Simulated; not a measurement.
Crystal: WS2.

```
W S
1.0
     1.57900    0.91164    6.16333
    -1.57900    0.91164    6.16333
     0.00000   -1.82327    6.16333
W S
1 2
Direct
  0.00000 0.00000 0.00000
  0.58100 0.58100 0.58100
  0.75030 0.75030 0.75030
```

Measurements of this composition are mostly on another form, of space group No. 194.

Base run:

```yaml
Program: an electronic-structure code
Functional: PBEsol
Potentials_or_basis: all-electron LAPW, scalar-relativistic
Cutoff: 265 eV (chosen from the basis error)
Basis_error_allowed: 0.002 eV/atom
k_mesh: 10 × 10 × 10
Occupations: fermi-dirac, width 0.05 eV
Spin: no spin polarisation
```

Its results: band gap on the k mesh 1.02 eV, indirect (least direct gap 2.23 eV); pressure -0.6 GPa; largest force 0.599 eV/Å.

**Question.** The run is repeated on the same cell with these changes: functional from PBEsol to r2SCAN. What comes out?

**Answer.** Band gap on the k mesh 1.18 eV, indirect (least direct gap 2.37 eV); pressure 2.6 GPa; largest force 0.621 eV/Å.

r2SCAN gives the wider gap, since meta-GGAs in the generalised Kohn-Sham scheme recover part of the derivative discontinuity.

Caveats: spin-orbit coupling is left out, which moves the levels of the heavy elements.

A k mesh can miss the band edges.

Wall times with 3 atoms in the input: PBEsol band structure, 54 s; r2SCAN band structure, 58 s. They ran on 2 threads of Arm Neoverse V2. Launch command: `dft run input.yaml --threads 2 --pin off --max-ram 8192MiB --backend cpu --events-out ev --progress --plain --runs-dir out`. This isn't a like-for-like benchmark. The hosts were shared with other jobs. The program was a development build.
